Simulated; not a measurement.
# ThNF (R-3m): zero-pressure volume and bulk modulus with PBEsol

The task here is to estimate one member of a computed series from the others.

Program: an electronic-structure code. Level of theory: DFT PBEsol, scalar-relativistic, plane waves, PAW. These are calculated values, not measurements.

13 further runs of the same task are left out: 13 set aside as unsound or not needed.

**The structure to begin with**

The structure is trigonal, space group R-3m (No. 166). The conventional cell has a = 4.015 Å, b = 4.015 Å, c = 20.500 Å, α = 90.00°, β = 90.00°, γ = 120.00°. Around F (site symmetry 3m) lie 4 Th at 2.62 to 2.68 Å. N (site symmetry 3m) is surrounded by 4 Th at 2.36 to 2.39 Å. Th (site symmetry 3m) has 4 N at 2.36 to 2.39 Å and 4 F at 2.62 to 2.68 Å as nearest neighbours.

Structure file:

```cif
data_structure
_symmetry_space_group_name_H-M 'P 1'
_symmetry_Int_Tables_number 1
_cell_length_a 7.2158
_cell_length_b 7.2158
_cell_length_c 7.2158
_cell_angle_alpha 32.304
_cell_angle_beta 32.304
_cell_angle_gamma 32.304
_cell_volume 95.38
loop_
_atom_site_label
_atom_site_type_symbol
_atom_site_fract_x
_atom_site_fract_y
_atom_site_fract_z
_atom_site_occupancy
F1 F 0.13110 0.13110 0.13110 1
F2 F 0.86890 0.86890 0.86890 1
N1 N 0.62298 0.62298 0.62298 1
N2 N 0.37702 0.37702 0.37702 1
Th1 Th 0.73802 0.73802 0.73802 1
Th2 Th 0.26198 0.26198 0.26198 1
```

This cell comes from an earlier session at PBE: 15.897 Å³/atom at -0.01 GPa, on a 6×6×6 mesh, gap on the mesh 2.27 eV.

Set-up of the first run:

Input file input.yaml:

```yaml
crystal:
  lattice:
    - [2.0073539627, 1.1589463507, 6.8334330206]
    - [-2.0073539627, 1.1589463507, 6.8334330206]
    - [0.0, -2.3178927014, 6.8334330206]
  atoms:
    - { symbol: F, position: [0.1310964593, 0.1310964593, 0.1310964593] }
    - { symbol: F, position: [0.8689035407, 0.8689035407, 0.8689035407] }
    - { symbol: "N", position: [0.622983204, 0.622983204, 0.622983204] }
    - { symbol: "N", position: [0.377016796, 0.377016796, 0.377016796] }
    - { symbol: Th, position: [0.7380218416, 0.7380218416, 0.7380218416] }
    - { symbol: Th, position: [0.2619781584, 0.2619781584, 0.2619781584] }
basis:
  ecutwfc: 420
  ecutrho_ratio: 4
kpoints:
  mp_grid: { grid: [6, 6, 6] }
hamiltonian:
  xc: pbesol
scf:
  occupations: { method: gaussian, width: 0.05 }
output:
  forces: true
  stress: true
  eigenvalues: true
relax:
  f_tol: 0.02
  max_steps: 40
  cell: { stress_tol: 0.2, fix: [volume] }
```

Launch:

```sh
dft run input.yaml --threads 8 --pin off --max-ram 12288MiB --backend cpu --events-out ev --progress --plain --runs-dir out
```

Steps of the session up to this table: At the given cell; Stepping to 15.406 Å³/atom; Stepping to 15.331 Å³/atom; Volume × 0.98 of the new zero; Volume × 1.02 of the new zero; Volume × 1.04 of the new zero; Volume × 1.06 of the new zero.

One of the session's tables, all rows but one given; the rest of the session is left out.

It belongs to the step «Energy and pressure against volume». 

```
volume (Å³/atom)  energy (meV/atom)  pressure (GPa)
          15.025               2.99            3.16
          15.331               0.00            0.05
          15.638               2.60           -2.68
          15.945                  ?               ?
          16.251              21.17           -6.68
```

Estimate the missing values for volume (Å³/atom) = 15.945.

Worked estimate for «energy (meV/atom)». A straight line through the neighbours (15.638, 2.60) and (16.251, 21.17) gives 2.60 + (21.17 − 2.60) × (15.945 − 15.638) / (16.251 − 15.638) = 11.90; a parabola fitted to 3 rows on both sides gives 9.67.

**Answer.** energy (meV/atom): 9.98; pressure (GPa): -4.95. In «energy (meV/atom)» the line misses by +1.92 and the parabola by -0.31.

Wall time of the runs with 6 atoms in the input, where recorded: PBE fixed-volume relaxation, 4.3 s; PBEsol fixed-volume relaxation (7 runs), 5.1 to 7.8 s each. They ran on 8 threads of Arm Neoverse V1. This isn't a like-for-like benchmark. The hosts were shared with other jobs. The program was a development build.
